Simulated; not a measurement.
ZrS (Fm-3m)

The calculation used an electronic-structure code, DFT r2SCAN, scalar-relativistic, plane waves, PAW.

Cutoff 500 eV; k points 14×14×14 on the computed 2-atom cell (Γ-centred); Gaussian smearing, width 0.10 eV; no spin polarisation.

The structure is relaxed at this level of theory with its symmetry kept. Whether it is the stable form of this composition wasn't checked.

```cif
data_structure
_symmetry_space_group_name_H-M 'Fm-3m'
_symmetry_Int_Tables_number 225
_cell_length_a 5.2249
_cell_length_b 5.2249
_cell_length_c 5.2249
_cell_angle_alpha 90.000
_cell_angle_beta 90.000
_cell_angle_gamma 90.000
_cell_volume 142.64
loop_
_atom_site_label
_atom_site_type_symbol
_atom_site_symmetry_multiplicity
_atom_site_Wyckoff_symbol
_atom_site_fract_x
_atom_site_fract_y
_atom_site_fract_z
_atom_site_occupancy
Zr1 Zr 4 a 0.00000 0.00000 0.00000 1
S1 S 4 b 0.50000 0.00000 0.00000 1
```

Problem. Formation energy from the elements' standard states (uncorrected)?

Solution. -1.566 eV/atom.

Problem. Density of states at the Fermi level?

Solution. 1.22 states/eV per cell.

Problem. Löwdin character within 0.5 eV of the Fermi level?

Solution. Zr 4d 83 %, S 3p 7 %, unprojected 6 %.

Problem. Bulk modulus?

Solution. 140 GPa.

Problem. Its pressure derivative?

Solution. 4.4.

Problem. Bader charges (e)?

Solution. Zr (1 in the cell) 1.68, S (1 in the cell) -1.68.

Time and hardware: 8 of the runs behind this (inputs of 2 to 32 atoms) took 7.7 to 41 s of wall time each (median 14 s), on 1 to 10 threads of Arm Neoverse V2 or Intel Xeon Platinum 8259CL (Skylake/Cascade Lake), where recorded. For example: r2SCAN single point (5 runs), 7.7 to 25 s each on one thread; r2SCAN cell relaxation, 30 s on one thread. This isn't a like-for-like benchmark. Some hosts were shared, and the program was a development build.
